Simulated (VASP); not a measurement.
Li3Hg:

```
Li Hg
1.0
     0.00000    3.33423    3.33423
     3.33423    0.00000    3.33423
     3.33423    3.33423    0.00000
Li Hg
3 1
Direct
  0.25000 0.25000 0.25000
  0.75000 0.75000 0.75000
  0.50000 0.50000 0.50000
  0.00000 0.00000 0.00000
```

| Quantity | Value |
| --- | --- |
| Program | VASP 6.6.1 |
| Task | relaxation of cell and atoms |
| Functional | PBE |
| Potentials or basis | VASP PAW PBE potentials, release 64 (Li_sv, Hg) |
| Cutoff | 600 eV |
| k mesh | 9 × 9 × 9 |
| Occupations | fermi-dirac, width 0.1 eV |
| Spin | no spin polarisation |

At the start: pressure -1.4 GPa; volume 18.53 Å³/atom.

Question: Where does the relaxation end?

Answer: Over 4 steps the energy falls by 5.0 meV/atom and the volume is 17.41 Å³/atom (-6.1 %); space group Fm-3m (No. 225, to 0.05 Å).

The path:
```
step  energy change (eV)  largest force (eV/Å)  pressure (GPa)  volume (Å³)
   1              0.0000                0.0000           -1.35        74.13
   2             -0.0119                0.0000           -0.91        72.47
   3             -0.0196                0.0000           -0.22        70.30
   4             -0.0200                0.0000           -0.01        69.64
```

Final structure:
```cif
data_structure
_symmetry_space_group_name_H-M 'P 1'
_symmetry_Int_Tables_number 1
_cell_length_a 4.6180
_cell_length_b 4.6180
_cell_length_c 4.6180
_cell_angle_alpha 60.000
_cell_angle_beta 60.000
_cell_angle_gamma 60.000
_cell_volume 69.64
loop_
_atom_site_label
_atom_site_type_symbol
_atom_site_fract_x
_atom_site_fract_y
_atom_site_fract_z
_atom_site_occupancy
Li1 Li 0.25000 0.25000 0.25000 1
Li2 Li 0.75000 0.75000 0.75000 1
Li3 Li 0.50000 0.50000 0.50000 1
Hg1 Hg 0.00000 0.00000 0.00000 1
```

Caveat: the cutoff is under 1.25 times the usual one of these potentials, so pressure, stress and relaxed cells hold a basis-set (Pulay) error.

Cost: the PBE cell relaxation behind this (4 atoms in its input) took 2.6 min (wall time) on one MPI rank of Intel Xeon 6975P-C (Granite Rapids). Launch command: `mpirun -np 1 vasp_std > vasp.out`. The host was shared, so the time is rough.
